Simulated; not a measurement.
**LaRu3Si2 (P6/mmm): magnetic orders compared**

Aim: at the geometry relaxed with parallel moments, start LaRu3Si2 (P6/mmm) in several magnetic orders and compare their energies.

Program: an electronic-structure code. Level of theory: DFT r²SCAN, scalar-relativistic, plane waves, PAW. These are calculated values, not measurements.

## (1) Starting point

The structure is hexagonal, space group P6/mmm (No. 191). Conventional cell: a = 5.939 Å, b = 5.939 Å, c = 3.274 Å, α = 90.00°, β = 90.00°, γ = 120.00°. Around La (site symmetry 6/mmm) lie 2 La at 3.27 Å and 12 Ru at 3.39 Å and 6 Si at 3.43 Å. Around Si (site symmetry -6m2) lie 6 Ru at 2.37 Å and 3 La at 3.43 Å. Ru (site symmetry mmm) is surrounded by 4 Si at 2.37 Å.

Structure file:

```xyz
12
Lattice="5.9391 0.0000 0.0000 -2.9695 5.1434 0.0000 0.0000 0.0000 6.5476" Properties=species:S:1:pos:R:3 pbc="T T T"
La    0.0000    0.0000    0.0000
La    0.0000    0.0000    3.2738
Si    0.0000    3.4289    0.0000
Si    2.9695    1.7145    3.2738
Si    2.9695    1.7145    0.0000
Si    0.0000    3.4289    3.2738
Ru    0.0000    5.1434    1.6369
Ru    1.4848    2.5717    4.9107
Ru   -1.4848    2.5717    1.6369
Ru    2.9695    0.0000    4.9107
Ru    1.4848    2.5717    1.6369
Ru    4.4543    2.5717    4.9107
```

This cell comes from an earlier session at r²SCAN: 16.668 Å³/atom at 0.00 GPa, on a 8×8×6 mesh.

## (2) Antiferromagnetic, in the cell as typed

Contents of input.yaml:

```yaml
crystal:
  lattice:
    - [5.9390940126, 0.0, 0.0]
    - [-2.9695470063, 5.1434062904, 0.0]
    - [0.0, 0.0, 6.5476261881]
  atoms:
    - { symbol: La, position: [0.0, 0.0, 0.0] }
    - { symbol: La, position: [0.0, 0.0, 0.5] }
    - { symbol: Si, position: [0.3333333333, 0.6666666667, 0.0] }
    - { symbol: Si, position: [0.6666666667, 0.3333333333, 0.5] }
    - { symbol: Si, position: [0.6666666667, 0.3333333333, 0.0] }
    - { symbol: Si, position: [0.3333333333, 0.6666666667, 0.5] }
    - { symbol: Ru, position: [0.5, 1.0, 0.25], spin: 1.0 }
    - { symbol: Ru, position: [0.5, 0.5, 0.75], spin: -1.0 }
    - { symbol: Ru, position: [0.0, 0.5, 0.25], spin: 1.0 }
    - { symbol: Ru, position: [0.5, 0.0, 0.75], spin: -1.0 }
    - { symbol: Ru, position: [0.5, 0.5, 0.25], spin: 1.0 }
    - { symbol: Ru, position: [1.0, 0.5, 0.75], spin: -1.0 }
basis:
  ecutwfc: 500
  ecutrho_ratio: 4
kpoints:
  mp_grid: { grid: [8, 8, 6] }
hamiltonian:
  xc: r2scan
scf:
  occupations: { method: gaussian, width: 0.05 }
  lower_state_search: "off"
output:
  forces: true
  stress: true
  eigenvalues: true
  populations: true
magnetization:
  spin_polarized: true
```

Started as:

```sh
$ dft run input.yaml --threads 4 --pin off --max-ram 10240MiB --backend cpu --events-out ev --progress --plain --runs-dir out
```

Output, cut to the lines that bear on the results:

```text
Warning: RAYON_NUM_THREADS=4 ignored (pool sized by the plan → 4); use --threads N
La: projections on atomic orbitals take those of the free atom [Kr 4d10] 4f0 5s2 5p6 5d1 6s2, of charge +0.00 (hamiltonian.pseudopotentials.projection_atoms); the dataset's partial waves leave at most 1.9e-5 of an orbital's norm unspanned inside its sphere
[...]
Pseudopotentials: kind: paw
Pseudopotential: La, paw, valence charge 11, recommended cutoff 500 eV (meta_gga), La.paw
Pseudopotential: Si, paw, valence charge 4, recommended cutoff 500 eV (meta_gga), Si.paw
Pseudopotential: Ru, paw, valence charge 16, recommended cutoff 500 eV (meta_gga), Ru.paw
Functional definition: r2SCAN
[...]
Crystal: 12 atoms, lattice volume = 200.011 Å³
Basis set: ecut = 500 eV, 5051 PW (Γ), exchange–correlation on 180×180×192 points (64 copies of the dense FFT grid, shifted against one another)
Bands: 84, of which v1, the nominal top of the filled ones, is band 67 counted from 1 (66 counted from 0)
Symmetry: 24 space group operations
Space group: P6/mmm (ITA 191), of the structure as read, at distance tolerance 5.8e-5 Å
Magnetic group: BNS 191.242 (UNI 1472), of the structure as read, at distance tolerance 5.8e-5 Å
k-points: 40 of 384
[...]
Starting moments: Σ|m| = 6 μB on 6 of 12 sites
Starting magnetic order: antiferromagnet; a translation exchanges its spin sublattices: spin-degenerate at every k-point
[...]
WARN: the starting moments were not kept: the SCF closed with an absolute magnetisation of 3.2e-5 μB, where they sum to 6 μB in size (6 sites). That is at most 0.1 of that sum. Measured as dr2_m measures the in/out step, that magnetisation stands 3.0e-11 eV from none, at or under the [...]
SCF converged after 21 iterations
Magnetization: 0.0000 μB (67.0000 up, 67.0000 down)
Absolute magnetization: 0.0000 μB (∫|ρ↑−ρ↓|, with the PAW one-centre terms)
Spin contamination: 0.0000 ħ² per cell (⟨S²⟩ above its minimum at these occupations)
[...]
Free energy (F): -50438.160978 eV
[...]
E sigma→0 (E₀):  -50438.159325 eV
Entropy (-TS):   -0.003307 eV (-0.276 meV/atom)
Fermi energy:    16.248021 eV
[...]
--- Forces (eV/Å), atoms counted from 1 ---
  atom   1  La     0.00000000    -0.00000000    -0.00000000
  atom   2  La    -0.00000000     0.00000000     0.00000000
  atom   3  Si     0.00000000     0.00000000    -0.00000000
  atom   4  Si    -0.00000000     0.00000000     0.00000000
  atom   5  Si    -0.00000000     0.00000000    -0.00000000
  atom   6  Si    -0.00000000     0.00000000     0.00000000
  atom   7  Ru     0.00000000     0.00000000     0.00000000
  atom   8  Ru    -0.00000000    -0.00000000     0.00000000
[...]
--- Stress (GPa, compression-positive) ---
        0.007182       0.000000      -0.000000
        0.000000       0.007182      -0.000000
       -0.000000      -0.000000      -0.024616
  P = ⅓ Tr σ = -0.0034 GPa (-0.034 kbar)
--- Band table (eV; the first three rows and the last of 80) ---
[...]
--- Löwdin populations: 12 sites ---
  site symbol       q [e]    m [muB]
     0     La     10.7008    -0.0000
     1     La     10.7008    -0.0000
     2     Si      3.9045    -0.0000
     3     Si      3.9045    -0.0000
     4     Si      3.9045    -0.0000
     5     Si      3.9045    -0.0000
     6     Ru     16.0215     0.0000
     7     Ru     16.0215    -0.0000
     8     Ru     16.0215     0.0000
     9     Ru     16.0215    -0.0000
    10     Ru     16.0215     0.0000
    11     Ru     16.0215    -0.0000
  spilling = 0.006355 (of n_electrons = 134.000000)
```

It took 62 s on 4 threads of Intel Xeon at 2.70GHz, shared host; peak memory 2 GiB.

In short: volume 16.668 Å³/atom, pressure 0.00 GPa, metallic, no moment left.

In this order, neighbours among magnetic atoms: 4 of 4 parallel, 0 of 2 parallel (shell by shell, nearest first).

## (3) Antiferromagnetic, in the cell as typed

Changes to input.yaml since step 2:

```diff
@@ -13,6 +13,6 @@
     - { symbol: Ru, position: [0.5, 1.0, 0.25], spin: 1.0 }
-    - { symbol: Ru, position: [0.5, 0.5, 0.75], spin: -1.0 }
+    - { symbol: Ru, position: [0.5, 0.5, 0.75], spin: 1.0 }
     - { symbol: Ru, position: [0.0, 0.5, 0.25], spin: 1.0 }
     - { symbol: Ru, position: [0.5, 0.0, 0.75], spin: -1.0 }
-    - { symbol: Ru, position: [0.5, 0.5, 0.25], spin: 1.0 }
+    - { symbol: Ru, position: [0.5, 0.5, 0.25], spin: -1.0 }
     - { symbol: Ru, position: [1.0, 0.5, 0.75], spin: -1.0 }
```

Started as:

```sh
$ dft run input.yaml --threads 4 --pin off --max-ram 10240MiB --backend cpu --events-out ev --progress --plain --runs-dir out
```

Output, cut to the lines that bear on the results:

```text
Warning: RAYON_NUM_THREADS=4 ignored (pool sized by the plan → 4); use --threads N
La: projections on atomic orbitals take those of the free atom [Kr 4d10] 4f0 5s2 5p6 5d1 6s2, of charge +0.00 (hamiltonian.pseudopotentials.projection_atoms); the dataset's partial waves leave at most 1.9e-5 of an orbital's norm unspanned inside its sphere
[...]
Pseudopotentials: kind: paw
Pseudopotential: La, paw, valence charge 11, recommended cutoff 500 eV (meta_gga), La.paw
Pseudopotential: Si, paw, valence charge 4, recommended cutoff 500 eV (meta_gga), Si.paw
Pseudopotential: Ru, paw, valence charge 16, recommended cutoff 500 eV (meta_gga), Ru.paw
Functional definition: r2SCAN
[...]
Crystal: 12 atoms, lattice volume = 200.011 Å³
Basis set: ecut = 500 eV, 5051 PW (Γ), exchange–correlation on 180×180×192 points (64 copies of the dense FFT grid, shifted against one another)
Bands: 84, of which v1, the nominal top of the filled ones, is band 67 counted from 1 (66 counted from 0)
Symmetry: 8 space group operations
[...]
WARN: the starting moments were not kept: the SCF closed with an absolute magnetisation of 3.8e-5 μB, where they sum to 6 μB in size (6 sites). That is at most 0.1 of that sum. Measured as dr2_m measures the in/out step, that magnetisation stands 7.9e-11 eV from none, at or under the [...]
  atom   2  La     0.00000000     0.00000000     0.00000000
  atom   3  Si     0.00000006    -0.00000004    -0.00000000
  atom   4  Si    -0.00000006     0.00000004     0.00000000
  atom   5  Si    -0.00000006     0.00000004    -0.00000000
  atom   6  Si     0.00000006    -0.00000004     0.00000000
  atom   7  Ru    -0.00000000     0.00000000     0.00000000
  atom   8  Ru     0.00000000     0.00000000     0.00000000
[...]
--- Stress (GPa, compression-positive) ---
        0.007186       0.000001       0.000000
        0.000001       0.007187       0.000000
        0.000000       0.000000      -0.024621
  P = ⅓ Tr σ = -0.0034 GPa (-0.034 kbar)
--- Band table (eV; the first three rows and the last of 168) ---
[...]
--- Löwdin populations: 12 sites ---
  site symbol       q [e]    m [muB]
     0     La     10.7008    -0.0000
     1     La     10.7008    -0.0000
     2     Si      3.9045     0.0000
     3     Si      3.9045     0.0000
     4     Si      3.9045     0.0000
     5     Si      3.9045     0.0000
     6     Ru     16.0215     0.0000
     7     Ru     16.0215    -0.0000
     8     Ru     16.0215     0.0000
     9     Ru     16.0215    -0.0000
    10     Ru     16.0215     0.0000
    11     Ru     16.0215    -0.0000
  spilling = 0.006355 (of n_electrons = 134.000000)
```

Wall time 2.3 min (4 threads of Intel Xeon at 2.70GHz, shared host); peak memory 2.7 GiB.

This gives: volume 16.668 Å³/atom, pressure 0.00 GPa, a metal on this mesh, no moment left.

In this order, neighbours among magnetic atoms: 1.33333 of 4 parallel, 0 of 2 parallel (shell by shell, nearest first).

## (4) Antiferromagnetic, in the cell as typed

Changes to input.yaml since step 3:

```diff
@@ -14,4 +14,4 @@
     - { symbol: Ru, position: [0.5, 0.5, 0.75], spin: 1.0 }
-    - { symbol: Ru, position: [0.0, 0.5, 0.25], spin: 1.0 }
-    - { symbol: Ru, position: [0.5, 0.0, 0.75], spin: -1.0 }
+    - { symbol: Ru, position: [0.0, 0.5, 0.25], spin: -1.0 }
+    - { symbol: Ru, position: [0.5, 0.0, 0.75], spin: 1.0 }
     - { symbol: Ru, position: [0.5, 0.5, 0.25], spin: -1.0 }
```

Started as:

```sh
$ dft run input.yaml --threads 4 --pin off --max-ram 10240MiB --backend cpu --events-out ev --progress --plain --runs-dir out
```

Output, cut to the lines that bear on the results:

```text
Warning: RAYON_NUM_THREADS=4 ignored (pool sized by the plan → 4); use --threads N
La: projections on atomic orbitals take those of the free atom [Kr 4d10] 4f0 5s2 5p6 5d1 6s2, of charge +0.00 (hamiltonian.pseudopotentials.projection_atoms); the dataset's partial waves leave at most 1.9e-5 of an orbital's norm unspanned inside its sphere
[...]
Pseudopotentials: kind: paw
Pseudopotential: La, paw, valence charge 11, recommended cutoff 500 eV (meta_gga), La.paw
Pseudopotential: Si, paw, valence charge 4, recommended cutoff 500 eV (meta_gga), Si.paw
Pseudopotential: Ru, paw, valence charge 16, recommended cutoff 500 eV (meta_gga), Ru.paw
Functional definition: r2SCAN
[...]
Crystal: 12 atoms, lattice volume = 200.011 Å³
Basis set: ecut = 500 eV, 5051 PW (Γ), exchange–correlation on 180×180×192 points (64 copies of the dense FFT grid, shifted against one another)
Bands: 84, of which v1, the nominal top of the filled ones, is band 67 counted from 1 (66 counted from 0)
Symmetry: 4 space group operations
[...]
WARN: the starting moments were not kept: the SCF closed with an absolute magnetisation of 4.6e-5 μB, where they sum to 6 μB in size (6 sites). That is at most 0.1 of that sum. Measured as dr2_m measures the in/out step, that magnetisation stands 9.5e-11 eV from none, at or under the [...]
  atom   2  La     0.00000000     0.00000000    -0.00000000
  atom   3  Si    -0.00000002     0.00000001     0.00000000
  atom   4  Si     0.00000002    -0.00000001    -0.00000000
  atom   5  Si     0.00000002    -0.00000001     0.00000000
  atom   6  Si    -0.00000002     0.00000001    -0.00000000
  atom   7  Ru     0.00000000     0.00000000     0.00000000
  atom   8  Ru     0.00000000     0.00000000     0.00000000
[...]
--- Stress (GPa, compression-positive) ---
        0.007185      -0.000000       0.000000
       -0.000000       0.007185       0.000000
        0.000000       0.000000      -0.024617
  P = ⅓ Tr σ = -0.0034 GPa (-0.034 kbar)
--- Band table (eV; the first three rows and the last of 272) ---
[...]
--- Löwdin populations: 12 sites ---
  site symbol       q [e]    m [muB]
     0     La     10.7008     0.0000
     1     La     10.7008     0.0000
     2     Si      3.9045     0.0000
     3     Si      3.9045     0.0000
     4     Si      3.9045     0.0000
     5     Si      3.9045     0.0000
     6     Ru     16.0215     0.0000
     7     Ru     16.0215     0.0000
     8     Ru     16.0215    -0.0000
     9     Ru     16.0215     0.0000
    10     Ru     16.0215    -0.0000
    11     Ru     16.0215    -0.0000
  spilling = 0.006355 (of n_electrons = 134.000000)
```

Run time: 6.9 min. Hardware: 4 threads of Intel Xeon at 2.70GHz, shared host; peak memory 3.9 GiB.

In short: volume 16.668 Å³/atom, pressure 0.00 GPa, metallic, no moment left.

In this order, neighbours among magnetic atoms: 1.33333 of 4 parallel, 1.33333 of 2 parallel (shell by shell, nearest first).

## (5) No spin polarisation

Contents of input.yaml:

```yaml
crystal:
  lattice:
    - [5.9390940126, 0.0, 0.0]
    - [-2.9695470063, 5.1434062904, 0.0]
    - [0.0, 0.0, 6.5476261881]
  atoms:
    - { symbol: La, position: [0.0, 0.0, 0.0] }
    - { symbol: La, position: [0.0, 0.0, 0.5] }
    - { symbol: Si, position: [0.3333333333, 0.6666666667, 0.0] }
    - { symbol: Si, position: [0.6666666667, 0.3333333333, 0.5] }
    - { symbol: Si, position: [0.6666666667, 0.3333333333, 0.0] }
    - { symbol: Si, position: [0.3333333333, 0.6666666667, 0.5] }
    - { symbol: Ru, position: [0.5, 1.0, 0.25] }
    - { symbol: Ru, position: [0.5, 0.5, 0.75] }
    - { symbol: Ru, position: [0.0, 0.5, 0.25] }
    - { symbol: Ru, position: [0.5, 0.0, 0.75] }
    - { symbol: Ru, position: [0.5, 0.5, 0.25] }
    - { symbol: Ru, position: [1.0, 0.5, 0.75] }
basis:
  ecutwfc: 500
  ecutrho_ratio: 4
kpoints:
  mp_grid: { grid: [8, 8, 6] }
hamiltonian:
  xc: r2scan
scf:
  occupations: { method: gaussian, width: 0.05 }
output:
  forces: true
  stress: true
  eigenvalues: true
```

Started as:

```sh
$ dft run input.yaml --threads 4 --pin off --max-ram 10240MiB --backend cpu --events-out ev --progress --plain --runs-dir out
```

Output, cut to the lines that bear on the results:

```text
Warning: RAYON_NUM_THREADS=4 ignored (pool sized by the plan → 4); use --threads N
[...]
Pseudopotentials: kind: paw
Pseudopotential: La, paw, valence charge 11, recommended cutoff 500 eV (meta_gga), La.paw
Pseudopotential: Si, paw, valence charge 4, recommended cutoff 500 eV (meta_gga), Si.paw
Pseudopotential: Ru, paw, valence charge 16, recommended cutoff 500 eV (meta_gga), Ru.paw
Functional definition: r2SCAN
[...]
Crystal: 12 atoms, lattice volume = 200.011 Å³
Basis set: ecut = 500 eV, 5051 PW (Γ), exchange–correlation on 180×180×192 points (64 copies of the dense FFT grid, shifted against one another)
Bands: 81, of which v1, the nominal top of the filled ones, is band 67 counted from 1 (66 counted from 0)
Symmetry: 48 space group operations
Space group: P6/mmm (ITA 191), of the structure as read, at distance tolerance 5.8e-5 Å
k-points: 40 of 384
[...]
SCF converged after 8 iterations
Free energy (F): -50438.160978 eV
[...]
E sigma→0 (E₀):  -50438.159325 eV
Entropy (-TS):   -0.003307 eV (-0.276 meV/atom)
Fermi energy:    16.248024 eV
[...]
--- Forces (eV/Å), atoms counted from 1 ---
  atom   1  La     0.00000000     0.00000000    -0.00000000
  atom   2  La    -0.00000000     0.00000000     0.00000000
  atom   3  Si    -0.00000000     0.00000000     0.00000000
  atom   4  Si     0.00000000     0.00000000    -0.00000000
  atom   5  Si     0.00000000     0.00000000    -0.00000000
  atom   6  Si     0.00000000     0.00000000     0.00000000
  atom   7  Ru     0.00000000     0.00000000     0.00000000
  atom   8  Ru     0.00000000     0.00000000     0.00000000
[...]
--- Stress (GPa, compression-positive) ---
        0.007167       0.000000      -0.000000
        0.000000       0.007167      -0.000000
       -0.000000      -0.000000      -0.024638
  P = ⅓ Tr σ = -0.0034 GPa (-0.034 kbar)
--- Band table (eV; the first three rows and the last of 40) ---
[...]
```

It took 23 s on 4 threads of Intel Xeon at 2.70GHz, shared host; peak memory 1.6 GiB.

In short: volume 16.668 Å³/atom, pressure 0.00 GPa, a metal on this mesh.

## (6) The orders side by side

Orders of one name are numbered as they were run above.

| order | above the lowest (meV/atom) | largest moment (μB) | pressure (GPa) | gap on the mesh (eV) | order kept |
| --- | --- | --- | --- | --- | --- |
| ferromagnetic | 0.0 | 0.00 | 0.0 | 0.00 | no |
| antiferromagnetic, in the cell as typed (1) | 0.0 | 0.00 | 0.0 | 0.00 | no |
| antiferromagnetic, in the cell as typed (2) | 0.0 | 0.00 | 0.0 | 0.00 | no |
| antiferromagnetic, in the cell as typed (3) | 0.0 | 0.00 | 0.0 | 0.00 | no |
| no spin polarisation | 0.0 | 0.00 | 0.0 | 0.00 | yes |

The first row is the run of the earlier session that started with parallel moments (-4203.1799 eV/atom).

The work goes on in this order: no spin polarisation, the lowest.

## (7) Relaxing the chosen order

Changes to input.yaml since step 5:

```diff
@@ -31 +31,5 @@
   eigenvalues: true
+relax:
+  f_tol: 0.01
+  max_steps: 30
+  cell: { stress_tol: 0.05 }
```

Started as:

```sh
$ dft run input.yaml --threads 4 --pin off --max-ram 10240MiB --backend cpu --events-out ev --progress --plain --runs-dir out
```

Output, cut to the lines that bear on the results:

```text
Warning: RAYON_NUM_THREADS=4 ignored (pool sized by the plan → 4); use --threads N
[...]
Pseudopotentials: kind: paw
Pseudopotential: La, paw, valence charge 11, recommended cutoff 500 eV (meta_gga), La.paw
Pseudopotential: Si, paw, valence charge 4, recommended cutoff 500 eV (meta_gga), Si.paw
Pseudopotential: Ru, paw, valence charge 16, recommended cutoff 500 eV (meta_gga), Ru.paw
Functional definition: r2SCAN
[...]
Crystal: 12 atoms, lattice volume = 200.011 Å³
Basis set: ecut = 500 eV, 5051 PW (Γ), exchange–correlation on 180×180×192 points (64 copies of the dense FFT grid, shifted against one another)
Bands: 81, of which v1, the nominal top of the filled ones, is band 67 counted from 1 (66 counted from 0)
Symmetry: 48 space group operations
Space group: P6/mmm (ITA 191), of the structure as read, at distance tolerance 5.8e-5 Å
k-points: 40 of 384
[...]
    - [5.939094012614055, 0.0, 0.0]
    - [-2.9695470063070273, 5.143406290387828, 0.0]
    - [0.0, 0.0, 6.5476261881]
  atoms:
    - { symbol: La, position: [0.0, 0.0, 0.0] }
    - { symbol: La, position: [0.0, 0.0, 0.49999999999999994] }
    - { symbol: Si, position: [0.33333333333333326, 0.6666666666666666, 0.0] }
    - { symbol: Si, position: [0.6666666666666666, 0.33333333333333326, 0.49999999999999994] }
    - { symbol: Si, position: [0.6666666666666666, 0.33333333333333326, 0.0] }
    - { symbol: Si, position: [0.33333333333333326, 0.6666666666666666, 0.49999999999999994] }
    - { symbol: Ru, position: [0.4999999999999999, 0.9999999999999998, 0.24999999999999997] }
    - { symbol: Ru, position: [0.4999999999999999, 0.4999999999999999, 0.7499999999999999] }
    - { symbol: Ru, position: [-2.7755575615628914e-17, 0.4999999999999999, 0.24999999999999997] }
    - { symbol: Ru, position: [0.49999999999999994, 0.0, 0.7499999999999999] }
    - { symbol: Ru, position: [0.4999999999999999, 0.4999999999999999, 0.24999999999999997] }
    - { symbol: Ru, position: [0.9999999999999998, 0.4999999999999999, 0.7499999999999999] }
```

Wall time 38 s (4 threads of Intel Xeon at 2.70GHz, shared host); peak memory 1.6 GiB.

The steps of the relaxation:

```
step  energy from step 1 (meV/atom)  largest force component (eV/Å)  pressure (GPa)  volume (Å³/atom)
   1                            0.0                           0.000            0.00            16.668
   2                            0.0                           0.000            0.00            16.668
```

Step 1 is the start. Step 2 repeats the geometry before it on a plane-wave basis chosen anew for the final cell, which leaves the energy as it was. The run keeps the 48 symmetry operations that it found, so it can't reach a distortion that breaks them.

Result: volume 16.668 Å³/atom, pressure 0.00 GPa, no gap.

## (8) What came out

| quantity | value |
| --- | --- |
| orders tried | 5 |
| lowest | no spin polarisation |
| largest moment there | 0.00 μB |
| volume in the chosen order | 16.67 Å³/atom at 0.00 GPa |

**Reading.** Of the orders that kept their pattern, the lowest is: no spin polarisation. Where the order wasn't kept, moments died or turned during the run, so that row belongs to another state than the one started. Only these orders were tried, at zero temperature; the one found in experiment may not be among them. A run loses the moments it was seeded with; other starts can end magnetic.
